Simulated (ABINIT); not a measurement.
# MnAu (P4/mmm) in ABINIT: reference runs

How does MnAu come out in PBEsol? The cell is run as given.

Program: ABINIT 10.8.3 (patched build). These are calculated values, not measurements. Logs are shortened: lines on timing, memory, paths and dates and some standing lists are left out, and cuts for length are marked. The log counts tension as positive stress, the text compression.

### Step 1. Starting point

The structure is tetragonal, space group P4/mmm (No. 123). The conventional cell has a = 3.189 Å, b = 3.189 Å, c = 3.310 Å, α = 90.00°, β = 90.00°, γ = 90.00°. Around Au (site symmetry 4/mmm) lie 8 Mn at 2.80 Å and 4 Au at 3.19 Å. Mn (site symmetry 4/mmm) is surrounded by 8 Au at 2.80 Å and 4 Mn at 3.19 Å.

The cell comes from a database or a generator and needn't be the stable form of this composition.

### Step 2. Single point, PBEsol, collinear spin, ferromagnetic start

File run.abi:

```
# Pseudopotentials
pp_dirpath "./"
pseudos "Au.GGA_PBE-JTH.xml, Mn.GGA_PBE-JTH.xml"

# Structure
acell 3.188725 3.188725 3.309863 Angstrom
rprim
     1.0000000000     0.0000000000     0.0000000000
     0.0000000000     1.0000000000     0.0000000000
     0.0000000000     0.0000000000     1.0000000000
ntypat 2
znucl 79 25
natom 2
typat 1 2
xcart
     0.0000000000     0.0000000000     0.0000000000
     3.0129084684     3.0129084684     3.1273672900

# Plane-wave basis
ecut 707.496042 eV
pawecutdg 48.0
pawxcdev 0

# k points
kptopt 1
ngkpt 8 8 8
nshiftk 1
shiftk 0.0 0.0 0.0

# Exchange and correlation
ixc -116133

# Bands and occupations
nband 18
occopt 3
tsmear 0.00183747

# Spin
nsppol 2
spinat
     0.0000000000     0.0000000000     0.0000000000
     0.0000000000     0.0000000000     4.0000000000

# SCF cycle
nstep 100
tolvrs 1.0e-9

# Output
iomode 3
prtwf 0
prtden 0
prteig 0
prtebands 0
enunit 1
```

Potentials or basis: JTH PAW PBE v2.0.

The run is started by

```console
> abinit run.abi > log 2>&1
```

run.abo:

```text
.Version 10.8.3 of ABINIT
 Symmetries : space group P4/m m m (#123); Bravais tP (primitive tetrag.)
================================================================================
 Values of the parameters that define the memory need of the present run
     intxc =       0    ionmov =       0      iscf =      17    lmnmax =      18
     lnmax =       6     mgfft =      30  mpssoang =       3    mqgrid =    3001
     natom =       2  nloc_mem =       2    nspden =       2   nspinor =       1
    nsppol =       2      nsym =      16    n1xccc =       1    ntypat =       2
    occopt =       3   xclevel =       2
       mpw =        1458          nfft =       27000          nkpt =          75
 PAW method is used; the additional fine FFT grid is defined by:
   mgfftf=        40    nfftf =     64000
================================================================================
================================================================================

--------------------------------------------------------------------------------
------------- Echo of variables that govern the present computation ------------
--------------------------------------------------------------------------------
 -outvars: echo values of preprocessed input variables --------
            acell      6.0258169408E+00  6.0258169408E+00  6.2547345843E+00 Bohr
              amu      1.96966540E+02  5.49380500E+01
             ecut      2.60000000E+01 Hartree
           enunit           1
                       outvar_i_n : Printing only first  50 k-points.
              ixc     -116133
                       outvar_i_n : Printing only first  50 k-points.
         kptrlatt        8    0    0      0    8    0      0    0    8
          kptrlen      4.82065355E+01
            natom           2
            nband          18
            ngfft          30      30      30
          ngfftdg          40      40      40
             nkpt          75
           nspden           2
           nsppol           2
            nstep         100
             nsym          16
           ntypat           2
                       prtocc : prtvol=0, do not print more k-points.
                       1.000000  1.000000  1.000000  1.000000  1.000000  1.000000
                       1.000000  1.000000  1.000000  1.000000  1.000000  1.000000
                       1.000000  0.000000  0.000000  0.000000  0.000000  0.000000
                       1.000000  1.000000  1.000000  1.000000  1.000000  1.000000
                       1.000000  1.000000  1.000000  1.000000  1.000000  1.000000
                       1.000000  0.000000  0.000000  0.000000  0.000000  0.000000
[... 142 lines left out ...]
                       1.000000  1.000000  1.000000  1.000000  1.000000  1.000000
                       1.000000  0.000000  0.000000  0.000000  0.000000  0.000000
                       prtocc : prtvol=0, do not print more k-points.
           occopt           3
        pawecutdg      4.80000000E+01 Hartree
         pawxcdev           0
           prtden           0
        prtebands           0
           prteig           0
            prtwf           0
          spgroup         123
           spinat      0.0000000000E+00  0.0000000000E+00  0.0000000000E+00
                       0.0000000000E+00  0.0000000000E+00  4.0000000000E+00
           tolvrs      1.00000000E-09
           tsmear      1.83747000E-03 Hartree
            typat      1  2
           useylm           1
                       outvars : Printing only first  50 k-points.
           xangst     -1.0676924650E-09 -1.0676924650E-09 -1.1312513843E-09
                       1.5943624989E+00  1.5943624989E+00  1.6549314989E+00
            xcart     -2.0176463456E-09 -2.0176463456E-09 -2.1377552959E-09
                       3.0129084684E+00  3.0129084684E+00  3.1273672900E+00
             xred     -3.3483366080E-10 -3.3483366080E-10 -3.4178193609E-10
                       4.9999999967E-01  4.9999999967E-01  4.9999999966E-01
            znucl       79.00000   25.00000

================================================================================

 chkinp: Checking input parameters for consistency.

================================================================================
== DATASET  1 ==================================================================

--- !DatasetInfo
iteration_state: {dtset: 1, }
dimensions: {natom: 2, nkpt: 75, mband: 18, nsppol: 2, nspinor: 1, nspden: 2, mpw: 1458, }
cutoff_energies: {ecut:  26.0, pawecutdg:  48.0, }
electrons: {nelect:   2.60000000E+01, charge:   0.00000000E+00, occopt:   3.00000000E+00, tsmear:   1.83747000E-03, }
meta: {optdriver: 0, ionmov: 0, optcell: 0, iscf: 17, paral_kgb: 0, }
...

 Real(R)+Recip(G) space primitive vectors, cartesian coordinates (Bohr,Bohr^-1):
 R(1)=  6.0258169  0.0000000  0.0000000  G(1)=  0.1659526  0.0000000  0.0000000
 R(2)=  0.0000000  6.0258169  0.0000000  G(2)=  0.0000000  0.1659526  0.0000000
 R(3)=  0.0000000  0.0000000  6.2547346  G(3)=  0.0000000  0.0000000  0.1598789
[... 89 lines left out ...]
entropy   :   0.00000000E+00
fermie    :   2.64983561E-01
cartesian_stress_tensor: # hartree/bohr^3
- [  2.46957710E-04,   0.00000000E+00,   0.00000000E+00, ]
- [  0.00000000E+00,   2.46957710E-04,   0.00000000E+00, ]
- [  0.00000000E+00,   0.00000000E+00,   2.65599549E-04, ]
pressure_GPa:  -7.4486E+00
xred      :
- [ -3.3483E-10,  -3.3483E-10,  -3.4178E-10, Au]
- [  5.0000E-01,   5.0000E-01,   5.0000E-01, Mn]
cartesian_forces: # hartree/bohr
- [ -0.00000000E+00,  -0.00000000E+00,  -0.00000000E+00, ]
- [ -0.00000000E+00,  -0.00000000E+00,  -0.00000000E+00, ]
force_length_stats: {min:   0.00000000E+00, max:   0.00000000E+00, mean:   0.00000000E+00, }
...

 Integrated electronic and magnetization densities in atomic spheres:
 ------------------------------------------------------------------------------------------------------------
 Radius=ratsph(iatom), smearing ratsm=  0.0000. Diff(up-dn)=approximate z local magnetic moment.
    Atom    Radius    up_density   dn_density  Total(up+dn)  Diff(up-dn)
    1 Au   2.50870     4.797801     4.722993      9.520794     0.074808
    2 Mn   2.11192     8.404778     4.605676     13.010454     3.799102
 ------------------------------------------------------------------------------------------------------------
  Sum:                13.202579     9.328669     22.531248     3.873909
 Total magnetization (from the atomic spheres):                3.873909
 Total magnetization (exact up - dn):                          4.119645

================================================================================

 ----iterations are completed or convergence reached----

 Mean square residual over all n,k,spin=   12.712E-08; max=  20.716E-05
 reduced coordinates (array xred) for    2 atoms
      -0.000000000335     -0.000000000335     -0.000000000342
       0.499999999665      0.499999999665      0.499999999658
 rms dE/dt=  0.0000E+00; max dE/dt=  0.0000E+00; dE/dt below (all hartree)
    1       0.000000000000      0.000000000000      0.000000000000
    2       0.000000000000      0.000000000000      0.000000000000

 cartesian coordinates (angstrom) at end:
    1     -0.00000000106769    -0.00000000106769    -0.00000000113125
    2      1.59436249893231     1.59436249893231     1.65493149886875

 cartesian forces (hartree/bohr) at end:
    1     -0.00000000000000    -0.00000000000000    -0.00000000000000
    2     -0.00000000000000    -0.00000000000000    -0.00000000000000
 frms,max,avg= 0.0000000E+00 0.0000000E+00   0.000E+00  0.000E+00  0.000E+00 h/b

 cartesian forces (eV/Angstrom) at end:
    1     -0.00000000000000    -0.00000000000000    -0.00000000000000
    2     -0.00000000000000    -0.00000000000000    -0.00000000000000
 frms,max,avg= 0.0000000E+00 0.0000000E+00   0.000E+00  0.000E+00  0.000E+00 e/A
 length scales=  6.025816940835  6.025816940835  6.254734584276 bohr
              =  3.188725000000  3.188725000000  3.309863000000 angstroms
 Fermi (or HOMO) energy (eV) =   7.21057   Average Vxc (eV)= -11.52504
 Eigenvalues (   eV  ) for nkpt=  75  k points, SPIN UP:
 kpt#   1, nband= 18, wtk=  0.00195, kpt=  0.0000  0.0000  0.0000 (reduced coord)
 -73.93867  -42.79935  -42.78116  -42.78116   -1.97425    1.05296    1.05308    2.87563
   2.87563    3.05724    4.74757    4.91190    5.66540    5.70463    5.70463   12.57596
  13.67406   13.67406
 prteigrs : prtvol=0 or 1, do not print more k-points.

 Eigenvalues (   eV  ) for nkpt=  75  k points, SPIN DOWN:
 kpt#   1, nband= 18, wtk=  0.00195, kpt=  0.0000  0.0000  0.0000 (reduced coord)
 -69.72938  -38.65821  -38.64991  -38.64991   -1.60288    1.37054    1.40511    3.26295
   3.26295    3.40905    7.98006    8.13960    9.06325    9.06325    9.06951   13.09897
  14.19982   14.19982
 prteigrs : prtvol=0 or 1, do not print more k-points.

--- !EnergyTerms
iteration_state     : {dtset: 1, }
comment             : Components of total free energy in Hartree
kinetic             :  2.14255706241122E+01
hartree             :  2.91680360714246E+01
xc                  : -6.63687594190765E+00
Ewald energy        : -1.02135849021515E+02
psp_core            :  7.44609425456679E+00
local_psp           : -8.25409698927484E+01
PAW spherical_terms : -5.66398173603418E+00
internal            : -1.38937975642101E+02
'-kT*entropy'       : -3.74010004421613E-04
total_energy        : -1.38938349652106E+02
total_energy_eV     : -3.78070509676261E+03
...

--- !EnergyTermsDC
iteration_state     : {dtset: 1, }
comment             : '"Double-counting" decomposition of free energy'
band_energy         : -1.20694661113664E+01
Ewald energy        : -1.02135849021515E+02
psp_core            :  7.44609425456679E+00
xc_dc               : -2.74764072333170E+01
PAW spherical_terms : -4.70233613046262E+00
internal            : -1.38937964242094E+02
'-kT*entropy'       : -3.74010004421613E-04
total_energy_dc     : -1.38938338252098E+02
total_energy_dc_eV  : -3.78070478655261E+03
...

--- !EnergyTermsWithPAWCore
iteration_state     : {dtset: 1, }
comment             : 'Components of total free energy, including PAW core contributions'
Total energy        : -2.01643405980076E+04
Total energy DC     : -2.01643405866076E+04
Total energy (eV)   : -5.48699660407899E+05
Total energy DC (eV): -5.48699660097689E+05
...

 Cartesian components of stress tensor (hartree/bohr^3)
  sigma(1 1)=  2.46957710E-04  sigma(3 2)=  0.00000000E+00
  sigma(2 2)=  2.46957710E-04  sigma(3 1)=  0.00000000E+00
  sigma(3 3)=  2.65599549E-04  sigma(2 1)=  0.00000000E+00

-Cartesian components of stress tensor (GPa)         [Pressure= -7.4486E+00 GPa]
- sigma(1 1)=  7.26574668E+00  sigma(3 2)=  0.00000000E+00
- sigma(2 2)=  7.26574668E+00  sigma(3 1)=  0.00000000E+00
- sigma(3 3)=  7.81420852E+00  sigma(2 1)=  0.00000000E+00

== END DATASET(S) ==============================================================
================================================================================

 -outvars: echo values of variables after computation  --------
            acell      6.0258169408E+00  6.0258169408E+00  6.2547345843E+00 Bohr
           etotal     -1.3893833825E+02
            fcart     -0.0000000000E+00 -0.0000000000E+00 -0.0000000000E+00
                      -0.0000000000E+00 -0.0000000000E+00 -0.0000000000E+00
           strten      2.4695771026E-04  2.4695771026E-04  2.6559954924E-04
                       0.0000000000E+00  0.0000000000E+00  0.0000000000E+00
           xangst     -1.0676924650E-09 -1.0676924650E-09 -1.1312513843E-09
                       1.5943624989E+00  1.5943624989E+00  1.6549314989E+00
             xred     -3.3483366080E-10 -3.3483366080E-10 -3.4178193609E-10
                       4.9999999967E-01  4.9999999967E-01  4.9999999966E-01
 Calculation completed.
```

It took 4.1 min on 1 thread of Arm Neoverse V2, shared host; peak memory 0.22 GiB.

What came out:

```yaml
Free_energy: -3780.7048 eV
Pressure: -7.4 GPa
Band_gap_on_the_k_mesh: none (metal or under the smearing width)
Net_moment: 4.12 μB per cell
Site_moments: Au +0.07; Mn +3.80 μB
Valence_electrons_inside_the_program's_atomic_spheres: Au 9.52; Mn 13.01
```

Stress tensor (GPa, compression positive):
```
-7.27  0.00  0.00
 0.00 -7.27  0.00
 0.00  0.00 -7.81
```

Caveat: the PAW data sets were made with another functional, which shifts forces and pressure a little. The run has no spin-orbit coupling, so splittings on Au are missing.
